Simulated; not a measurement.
**Calculated field gradients at the nuclei for KTi₂P₃O₁₂**

The cell is a computed structure from the Materials Project (it need not be an observed phase).

```cif
data_KTi2P3O12
_symmetry_space_group_name_H-M 'R-3c:H'
_symmetry_Int_Tables_number 167
_cell_length_a 8.4944
_cell_length_b 8.4944
_cell_length_c 23.3576
_cell_angle_alpha 90.000
_cell_angle_beta 90.000
_cell_angle_gamma 120.000
loop_
_atom_site_label
_atom_site_type_symbol
_atom_site_symmetry_multiplicity
_atom_site_Wyckoff_symbol
_atom_site_fract_x
_atom_site_fract_y
_atom_site_fract_z
K K 6 b 0.0000 0.0000 0.0000
Ti Ti 12 c 0.0000 0.0000 0.8505
P P 18 e 0.3333 0.9485 0.4167
O13 O 36 f 0.1548 0.9466 0.6975
O25 O 36 f 0.6363 0.5013 0.4317
```

One atom of each set is listed; the run and its k-mesh use a cell of 36 atoms with edges of 9.20, 9.20, 9.20 Å.

Computed with an electronic-structure code: DFT, r2SCAN, plane waves and PAW, scalar-relativistic, 500 eV cutoff, Γ-centred 3×3×3 k-points, Fermi–Dirac smearing 0.02 eV.

C_Q = eQV_zz/h, which is 24.18 MHz for Q = 1 b and V_zz = 10²¹ V/m²; η = (V_xx − V_yy)/V_zz. ν_Q = 3|C_Q|/[2I(2I − 1)].

³⁹K: I = 3/2, Q = 60.30 mb; ⁴⁷Ti: I = 5/2, Q = 302.0 mb; 17O: I = 5/2, Q = -25.58 mb. Quadrupole moments are those of Pyykkö's year-2017 table.

| site | atoms | first shell | C_Q (MHz) | η | ν_Q (MHz) |
| --- | --- | --- | --- | --- | --- |
| K | 2 | 6 O at 2.78 Å | -4.83 | 0.00 | 2.41 |
| Ti | 4 | 6 O at 1.95–1.97 Å | -2.79 | 0.00 | 0.419 |
| O13 | 12 | 1 P at 1.54 Å, 1 Ti at 1.95 Å, angle 147° | -6.06 | 0.10 | 0.909 |
| O25 | 12 | 1 P at 1.54 Å, 1 Ti at 1.97 Å, angle 156°; also 1 K at 2.78 Å | -6.26 | 0.10 | 0.939 |

An axis of threefold or higher order runs through K and Ti, so V_zz lies along it and η is zero. At O13 and O25 V_zz points along the shorter of its two bonds, to P (within 7°) in each case.

P has no stable isotope with a ground-state quadrupole moment in the table, so these sites are left out.

At this cell the principal stresses reach 5 GPa in size with r2SCAN, which can matter for small gradients. The largest force is 0.3 eV/Å, so the atoms aren't at the calculated equilibrium and relaxing them would move these values.

Timing: the run behind this (36 atoms in its input) took 2.7 min on one thread of Arm Neoverse V1. The command was `dft run input.yaml --threads 1 --pin off --max-ram 2560MiB --backend cpu --events-out ev --progress --plain --runs-dir out`. The host was shared, and the program was a development build.
